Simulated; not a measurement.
Field gradients of Si2N2O from run to run

Cell of run 1: a measured structure from the Crystallography Open Database (COD), atoms as given.

```cif
data_Si2N2O
_symmetry_space_group_name_H-M 'Cmc2_1'
_symmetry_Int_Tables_number 36
_cell_length_a 8.8690
_cell_length_b 5.4930
_cell_length_c 4.8490
_cell_angle_alpha 90.000
_cell_angle_beta 90.000
_cell_angle_gamma 90.000
loop_
_atom_site_label
_atom_site_type_symbol
_atom_site_symmetry_multiplicity
_atom_site_Wyckoff_symbol
_atom_site_fract_x
_atom_site_fract_y
_atom_site_fract_z
Si Si 8 b 0.1808 0.8470 0.7310
N N 8 b 0.2177 0.8736 0.3760
O O 4 a 0.5000 0.2875 0.7700
```

One atom of each set is listed; the run and its k-mesh use a cell of 10 atoms with edges of 5.22, 5.22, 4.85 Å.

Relaxed positions (PBE, cell held):

Si (0.1757, 0.8472, 0.7238)
N (0.2141, 0.8746, 0.3766)
O (0.5000, 0.2755, 0.7833)

All runs are DFT with the program (plane waves and PAW, scalar-relativistic unless spin–orbit coupling is named, Γ-centred meshes, Fermi–Dirac smearing where given) in this cell.

Run 1: PBE, atoms as given; 420 eV, 7×7×6 k-points, smearing 0.02 eV.
Run 2: PBE, atoms relaxed; 420 eV, 7×7×6 k-points, smearing 0.02 eV.
Run 3: r2SCAN, at the relaxed atoms; 500 eV, 7×7×6 k-points, smearing 0.02 eV.
Run 4: LDA, at the relaxed atoms; 420 eV, 7×7×6 k-points, smearing 0.02 eV.
Run 5: PBEsol, at the relaxed atoms; 420 eV, 7×7×6 k-points, smearing 0.02 eV.

```csv
run,Si V_zz (η),N V_zz (η),O V_zz (η)
1,-2.58 (0.46),-4.67 (0.07),9.72 (0.04)
2,-0.72 (0.67),-4.80 (0.04),8.82 (0.10)
3,?,?,?
4,-0.74 (0.73),-4.60 (0.04),8.55 (0.09)
5,-0.71 (0.66),-4.63 (0.04),8.63 (0.09)
```

V_zz in 10²¹ V/m².

**Question.** Estimate the row of run 3.

**Answer.** Si: -0.73 (0.69); N: -4.72 (0.04); O: 8.74 (0.10). It lies nearest to run 2, from whose tensors on these sites it differs by 0.08 at most (largest principal value of the difference, on O). Taken one at a time, the positions of the atoms (as given or relaxed) move the tensors on these sites by up to 2.25 (largest principal value of the change, on Si), the functional (between the two that differ most) by 0.27 (O).

In runs 1, 3, 4 the atoms aren't at the calculated equilibrium (largest force 2.2, 0.27, 0.33 eV/Å). The cell isn't the equilibrium one in run 1 (calculated pressure 6 GPa, with larger principal stresses), and the entry's cell may itself be off.

Time and hardware: 5 timed runs behind this (inputs of 10 atoms) took 6.5 to 29 s of wall time each (median 7.7 s), on 4 threads of Intel Xeon Platinum 8488C (Sapphire Rapids). Launch command: `dft run input.yaml --threads 4 --pin off --max-ram 8192MiB --backend cpu --events-out ev --progress --plain --runs-dir out`. The hosts were shared, and the program was a development build.
